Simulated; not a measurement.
# How far is PAW off for Sr$_{2}$HN?

```yaml
crystal:
  lattice:
    - [1.90675, 1.10086, 6.30226]
    - [-1.90675, 1.10086, 6.30226]
    - [0.00000, -2.20172, 6.30226]
  atoms:
    - { symbol: Sr, position: [0.76126, 0.76126, 0.76126] }
    - { symbol: Sr, position: [0.23874, 0.23874, 0.23874] }
    - { symbol: H, position: [0.00000, 0.00000, 0.00000] }
    - { symbol: N, position: [0.50000, 0.50000, 0.50000] }
```

Atom numbers follow the list: Sr1, Sr2, H3, N4.

Structure from Materials Project entry mp-690794 (possibly hypothetical), not relaxed further.

All numbers are computed: DFT, PBEsol, PAW with the program's default frozen-core files, scalar-relativistic; DFT, PBEsol, all-electron PAW with datasets made for the crystal, scalar-relativistic; DFT, PBEsol, all-electron LAPW, scalar-relativistic.

For PAW: a Γ-centred 9×9×9 k mesh, Fermi–Dirac smearing of 0.01 eV, cutoff 420 eV, no spin polarisation; the PAW files were made with PBE, and the program remakes their frozen cores for this functional. The crystal-made all-electron datasets (AE datasets) take a cutoff of 240 eV at this cell. LAPW targets a basis error of 0.5 meV/atom. The runs share mesh, smearing and spin set-up. Plane-wave (PAW) pressures include the program's estimate of the Pulay term.

Stress and pressure are positive in compression.

Levels count from the top of the valence band.

```json
{"quantity": "pressure (GPa)", "PAW": "-1.77", "AE datasets": "-1.77", "LAPW": "-1.77"}
{"quantity": "stress xx (GPa)", "PAW": "-1.91", "AE datasets": "-1.91", "LAPW": "-1.91"}
{"quantity": "stress zz (GPa)", "PAW": "-1.48", "AE datasets": "-1.48", "LAPW": "-1.48"}
{"quantity": "force on Sr1, z (eV/Å)", "PAW": "0.129", "AE datasets": "0.129", "LAPW": "0.129"}
{"quantity": "band gap (eV)", "PAW": "1.742", "AE datasets": "1.745", "LAPW": "1.743"}
{"quantity": "highest filled level at L (eV)", "PAW": "-0.007", "AE datasets": "-0.005", "LAPW": "-0.007"}
{"quantity": "lowest empty level at L (eV)", "PAW": "1.742", "AE datasets": "1.745", "LAPW": "1.743"}
{"quantity": "highest filled level at Γ (eV)", "PAW": "-0.209", "AE datasets": "-0.208", "LAPW": "-0.210"}
{"quantity": "lowest empty level at Γ (eV)", "PAW": "4.339", "AE datasets": "4.340", "LAPW": "4.338"}
{"quantity": "highest filled level at T (eV)", "PAW": "-0.177", "AE datasets": "-0.175", "LAPW": "-0.177"}
{"quantity": "lowest empty level at T (eV)", "PAW": "2.110", "AE datasets": "2.113", "LAPW": "2.111"}
```

Time and hardware: 3 timed runs behind this (inputs of 4 atoms) needed 23 to 81 s of wall time each, on one thread of Arm Neoverse V2. Launch command: `dft run input.yaml --threads 1 --pin off --max-ram 4096MiB --backend cpu --events-out ev --progress --plain --runs-dir out`. The hosts were shared, so the times are rough. The program was a development build.
